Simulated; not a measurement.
TaRu:

```xyz
2
Lattice="3.1870 0.0000 0.0000 0.0000 3.1870 0.0000 0.0000 0.0000 3.1870" Properties=species:S:1:pos:R:3 pbc="T T T"
Ta    1.5935    1.5935    1.5935
Ru    0.0000    0.0000    0.0000
```

```yaml
Program: an electronic-structure code
Task: relaxation of cell and atoms
Functional: PBE
Dispersion: D4
Potentials_or_basis: built-in PAW
Cutoff: "420 eV (not typed: the program's choice for these potentials)"
k_mesh: 8 × 8 × 8
Occupations: fermi-dirac, width 0.05 eV
Spin: no spin polarisation
```

At the start: volume 16.19 Å³/atom.

Task: How do energy, volume and symmetry change on relaxing?

Result: It ends after 4 steps and the volume is 15.75 Å³/atom (-2.7 %); space group Pm-3m (No. 221, to 0.05 Å).

Step by step:
```tsv
step	energy change (eV)	largest force (eV/Å)	volume (Å³)
1	0.0000	0.0000	32.37
2	-0.0185	0.0000	31.60
3	-0.0187	0.0000	31.50
4	-0.0183	0.0000	31.50
```

Final structure:
```xyz
2
Lattice="3.1583 0.0000 0.0000 0.0000 3.1583 0.0000 0.0000 0.0000 3.1583" Properties=species:S:1:pos:R:3 pbc="T T T"
Ta    1.5791    1.5791    1.5791
Ru    0.0000    0.0000    0.0000
```

Caveat: the plane-wave basis is chosen anew once the cell has moved, so the energies of steps on either side of that aren't comparable; pairwise dispersion overbinds metals, which lowers pressure and volume.

The PBE+D4 cell relaxation behind this (2 atoms in its input) took 4.2 s (wall time) on 2 threads of AMD EPYC 7R13 (Zen 3), with a peak memory of 0.38 GiB. Command: `dft run input.yaml --threads 2 --pin off --max-ram 5632MiB --backend cpu --events-out ev --progress --plain --runs-dir out`. The host was shared, and the program was a development build.
